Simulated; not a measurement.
# An input for ScAs

We look at ScAs: a measured crystal structure (space group Fm-3m), with 2 atoms per cell. Source: COD entry 9008711; the sample's temperature and pressure aren't taken into account, and it need not be the stable phase.

Level of theory: development build ahead of 0.2.0, DFT, r2SCAN, PAW, plane waves, scalar-relativistic.

```yaml
crystal:
  lattice:
    - [0.0, 2.7435, 2.7435]
    - [2.7435, 0.0, 2.7435]
    - [2.7435, 2.7435, 0.0]
  atoms:
    - { symbol: Sc, position: [0.0, 0.0, 0.0] }
    - { symbol: As, position: [0.5, 0.5, 0.5] }
hamiltonian:
  xc: r2scan
  pseudopotentials: { kind: paw }
basis:
  ecutwfc: 500
kpoints:
  mp_grid: { grid: [7, 7, 7] }
scf:
  occupations: { method: gaussian, width: 0.05 }
  lower_state_search: "off"
  n_extra_bands: 0
  max_iter: 30
output:
  forces: true
  stress: true
```

Command:
```sh
dft run input.yaml --threads 2 --pin off --max-ram 5120MiB --backend cpu --events-out ev --progress --plain --runs-dir out
```

Machine: 2 threads of Arm Neoverse V1 (shared host).

Problem. Does the program run this input?

Solution. No, it refuses it: inconsistent input (scf.n_extra_bands, scf.occupations.method): n_bands = 13 leaves no empty band above the 13 bands per channel that the deck's 26 electrons occupy, and the occupations search for the Fermi level (a smearing at a finite width, or tetrahedra): a level found among occupied bands alone can fill a metal as an insulator [...]

Problem. What has to change?

Solution. The setting at fault is “0 bands beyond the filled ones”: with Gaussian smearing of 0.05 eV and the automatic number of bands the same cell converges in 8 iterations, with no gap on the k-mesh.
